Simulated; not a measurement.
GdAg:

```xyz
2
Lattice="3.6530 0.0000 0.0000 0.0000 3.6530 0.0000 0.0000 0.0000 3.6530" Properties=species:S:1:pos:R:3 pbc="T T T"
Gd    1.8265    1.8265    1.8265
Ag    0.0000    0.0000    0.0000
```

Base run:

```yaml
Program: an electronic-structure code
Functional: PBEsol
Potentials_or_basis: all-electron LAPW, scalar-relativistic
Cutoff: 203 eV
Density_cutoff: 812 eV
Basis_error_allowed: 0.001 eV/atom
k_mesh: 7 × 7 × 7
Occupations: fermi-dirac, width 0.05 eV
Spin: collinear spin, ferromagnetic start
Starting_moments: "[7.0, 0.0] μB"
Hubbard_terms: Ag d U = 2 eV, Gd f U = 2 eV
```

Its results: band gap on the k mesh none (metal or under the smearing width); pressure -1.5 GPa; net moment 7.66 μB per cell; site moments Gd +7.36; Ag +0.10 μB.

Q: After a change of settings the same cell gave: band gap on the k mesh none (metal or under the smearing width); pressure -0.4 GPa; net moment 7.74 μB per cell; site moments Gd +7.42; Ag +0.10 μB. Which change was it?
A. hubbard terms from Ag d U = 2 eV, Gd f U = 2 eV to Ag d U = 4 eV, Gd f U = 4 eV
B. hubbard terms from Ag d U = 2 eV, Gd f U = 2 eV to Ag d U = 6 eV, Gd f U = 6 eV
C. hubbard terms from Ag d U = 2 eV, Gd f U = 2 eV to none

A: A.

Caveats: the magnetic state may not be the lowest; an open f shell can end in a state above the lowest; U is the effective U less J, on atomic orbitals that reach past the spheres; spin-orbit coupling is left out, which moves the levels of the heavy elements.

Not every run made on this cell is shown here.

Timing: 9 timed runs behind this (inputs of 2 atoms) took 22 to 75 s of wall time each (median 42 s), on 2 threads of various Arm Neoverse and Intel Xeon processors. Among them: PBEsol single point (2 runs), 23 to 42 s each; PBEsol band structure, 34 s. This isn't a like-for-like benchmark. The hosts were shared, so the times are rough. The program was a development build.
